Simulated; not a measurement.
## AlAs under changes of volume

One of the cells (22.675 Å³/atom); the others are scaled copies at fixed shape and fractional positions:

```
As Al
1.0
     0.00000    2.83040    2.83040
     2.83040    0.00000    2.83040
     2.83040    2.83040    0.00000
As Al
1 1
Direct
  0.75000 0.75000 0.75000
  0.00000 0.00000 0.00000
```

| Property | Result |
| --- | --- |
| Program | unnamed code |
| Functional | HSE06 |
| Potentials or basis | built-in PAW |
| Cutoff | 420 eV (not typed: the program's choice for these potentials) |
| k mesh | 6 × 6 × 6 |
| Occupations | fermi-dirac, width 0.05 eV |
| Spin | no spin polarisation |

```tsv
volume (Å³/atom)	energy over the lowest point (meV/atom)	pressure (GPa)	gap on the mesh (eV)
21.314	30.59	6.5	1.97
21.768	15.15	4.4	2.01
22.221	5.27	2.6	2.04
22.675	0.37	0.9	2.08
23.128	0.00	-0.6	2.11
23.582	?	?	?
24.035	11.05	-3.2	2.17
```

Question: What does the run at 23.582 Å³/atom give?

Answer: Energy over the lowest point 3.68 meV/atom; pressure -2.0 GPa; gap on the mesh 2.14 eV.

Worked out: A Birch-Murnaghan fit of order 3 (a polynomial in V^(-2/3)) to the other rows has its minimum at 22.94 Å³/atom with B0 = V·E''(V) = 76 GPa and B' = 4.2. It gives 3.69 meV/atom at 23.582 Å³/atom, against the run's 3.68, and -dE/dV = -2.0 GPa, against -2.0. A straight line through the other rows of the gap, of slope 1.66 eV per unit of ln V, gives 2.14 eV, against the run's 2.14.

Energies are extrapolated to zero smearing.

Caveats: the PAW data sets come from PBE, with cores solved anew for the run's functional, which leaves a small shift of forces and pressure; the thresholds are loose for stress.

A mesh can miss the band edges. Spin-orbit coupling on As is left out.

Timing: 7 timed runs behind this (HSE06 single point; inputs of 2 atoms) took 17 to 38 s of wall time each (median 21 s), on one NVIDIA H100 GPU, with 2 threads of AMD EPYC 7R13 (Zen 3). The hosts were shared, and the program was a development build.
